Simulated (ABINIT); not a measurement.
Set up this calculation in ABINIT 10.8.3 (patched build), as the native input.

| Quantity | Value |
| --- | --- |
| Task | single point |
| Functional | PBEsol |
| Potentials or basis | JTH PAW PBE v2.0 |
| Cutoff | 408 eV |
| k mesh | 9 × 6 × 7 |
| Occupations | fermi-dirac, width 0.05 eV |
| Spin | no spin polarisation |
| Fine-grid cutoff | 816.342 eV |

Crystal: B2Ru.

```
CELL_PARAMETERS angstrom
2.86500 0.00000 0.00000
0.00000 4.64500 0.00000
0.00000 0.00000 4.04500
ATOMIC_POSITIONS crystal
Ru 0.49275 0.49134 0.15072
Ru 0.01566 0.99017 0.84963
B 0.49029 0.69199 0.64180
B 0.49556 0.31284 0.64026
B 0.00608 0.19317 0.35059
B 0.99526 0.81871 0.37112
```

The cell isn't the ideal one: atoms moved at random, drawn with an rms of 0.05 Å.

The input as run:

run.abi

```
# Pseudopotentials
pp_dirpath "./"
pseudos "Ru.GGA_PBE-JTH.xml, B.GGA_PBE-JTH.xml"

# Structure
acell 3*1.0 Angstrom
rprim
     2.8650000000     0.0000000000     0.0000000000
     0.0000000000     4.6450000000     0.0000000000
     0.0000000000     0.0000000000     4.0450000000
ntypat 2
znucl 44 5
natom 6
typat 1 1 2 2 2 2
xred
     0.4927550000     0.4913380000     0.1507220000
     0.0156610000    -0.0098280000     0.8496320000
     0.4902950000     0.6919870000     0.6417960000
     0.4955650000     0.3128420000     0.6402620000
     0.0060810000     0.1931740000     0.3505910000
    -0.0047390000     0.8187130000     0.3711250000
chkprim 0
chksymtnons 0
tolsym 1.0e-6

# Plane-wave basis
ecut 408.170794 eV
pawecutdg 30.0
pawxcdev 0

# k points
kptopt 1
ngkpt 9 6 7
nshiftk 1
shiftk 0.0 0.0 0.0

# Exchange and correlation
ixc -116133

# Bands and occupations
nband 27
occopt 3
tsmear 0.00183747

# SCF cycle
nstep 100
tolvrs 1.0e-9

# Output
iomode 3
prtwf 0
prteig 0
prtebands 0
enunit 1
prtden 1
prtvha 1
prtvclmb 1
prtpot 1
```

Potentials or basis: JTH PAW PBE v2.0.

Run with:

```bash
$ abinit run.abi > log 2>&1
```

It gave:

The pressure is -2.9 GPa, the largest force is 1.729 eV/Å and the band gap on the k mesh is none (metal or under the smearing width).

Caveat: the PAW data sets were made with another functional, which shifts forces and pressure a little; the atomic spheres overlap.

Wall time 4.7 min on 1 thread of Arm Neoverse V2 (shared host), peak memory 0.26 GiB.
